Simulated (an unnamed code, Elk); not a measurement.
## Band structure of K

```
K
1.0
    -2.69756    2.69756    2.69756
     2.69756   -2.69756    2.69756
     2.69756    2.69756   -2.69756
K
1
Cartesian
  0.0000 0.0000 0.0000
```

The cell is the one relaxed in the Materials Project (mp-58), not relaxed further here; entries there can be hypothetical.

Method: Elk 11.2.3 with local patches, DFT, PBE, all-electron APW+lo, Dirac cores, scalar-relativistic bands with second-variational spin-orbit coupling.

The runs use a Γ-centred 9×9×9 k mesh, Fermi–Dirac smearing of 0.0816 eV, R·Kmax = 8 on the mean sphere radius, lmax = 10, no spin polarisation; local orbitals for empty d or f shells were added to the species files; the unnamed code's LAPW agrees with Elk's plain run of this crystal in finding no gap (where the two part, Elk's levels and gaps are left out); second-variational spin–orbit splittings of p shells run somewhat low.

Points in fractions of the reciprocal vectors of this cell: Γ (0, 0, 0), H (0.5, -0.5, 0.5), N (0, 0, 0.5), P (0.25, 0.25, 0.25). The path runs Γ–H–N–Γ–P–H–P–N. Energies are in eV from the Fermi level; (×n) counts levels within 4 meV of each other, which need not be degenerate by symmetry.

Problem. List the levels at H between -14 and 8 eV.

Solution. 1.69 (×4), 3.27 (×2), 3.30 (×4), 5.12 (×2), 6.13 (×4), 6.13 (×2).

Problem. List the levels at P between -14 and 8 eV.

Solution. 1.42 (×2), 1.44 (×4), 2.83 (×2), 5.64 (×4), 6.75 (×6).

Problem. List the levels at N between -14 and 8 eV.

Solution. 0.43 (×2), 0.65 (×2), 3.13 (×2), 4.70 (×2), 5.56 (×2), 5.70 (×2), 6.14 (×2), 6.23 (×2), 6.40 (×2).

Problem. What is the band gap?

Solution. none: bands cross the Fermi level, a metal.

Wall-clock times: unnamed code, 2.4 s on one thread of Arm Neoverse V1. The hosts were shared, and the unnamed code was a development build.
